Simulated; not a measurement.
All numbers below come from an electronic-structure code, DFT PBE, scalar-relativistic, plane waves, PAW. All cells share a 420 eV cutoff and Γ-centred k meshes spaced about 0.3 Å⁻¹ or finer (0.25 for metals, 2π included). No spin polarisation.

Temperature and zero-point effects are left out.

Two forms of InP were relaxed alike.

A. Space group P6_3/mmc (No. 194), hexagonal, a = 3.988 Å, c = 6.405 Å. In is surrounded by 6 P at 2.80 Å; P has 6 In at 2.80 Å and 2 P at 3.20 Å.

B. Space group P2 (No. 3), monoclinic, a = 3.215 Å, b = 6.334 Å, c = 5.523 Å, β = 106.5°. In on its first site is surrounded by 2 P at 2.87 Å and 4 In at 3.19–3.21 Å; around In on its second site lie 2 P at 2.82 Å and 4 In at 3.19–3.21 Å; P is surrounded by 2 P at 2.19 Å and 2 In at 2.82–2.87 Å.

Problem. Which form is favoured at zero pressure, and by what margin per atom?

Solution. B is lower, by 32 meV/atom. A has the anti-nickel arsenide type, space group P6_3/mmc (No. 194), 22.1 Å³/atom and no gap on its mesh; B has space group P2 (No. 3), 27.0 Å³/atom and no gap. Counting P atoms around In (those within 1.25 times the shortest such distance or 1.15 times the sum of covalent radii), A has In 6 and B has In 2. B holds P–P chains (shortest 2.19 Å); in A the shortest P–P distance is 3.20 Å. The lower one is the more open, so pressure narrows the difference. Even the lower one lies +0.07 eV/atom against the reference forms of the elements (uncorrected), so neither is stable at this level. Both come from trial cells of a structure search. A cell as deposited in COD, relaxed alike to zinc blende type, F-43m, lies 0.32 eV/atom below the lower of the two.

With atoms moved at random, B (by 76 meV/atom) fell into a lower structure. A had no clear such test and can be a saddle point.

Cost: 3 of the runs behind this (PBE cell relaxation; inputs of 2 to 4 atoms) took 8.4 s to 6.4 min of wall time each, on one thread of Arm Neoverse V1. Launch command: `dft run input.yaml --threads 1 --pin off --max-ram 2560MiB --backend cpu --events-out ev --progress --plain --runs-dir out`. The hosts were shared, so the times are rough. The program was a development build.
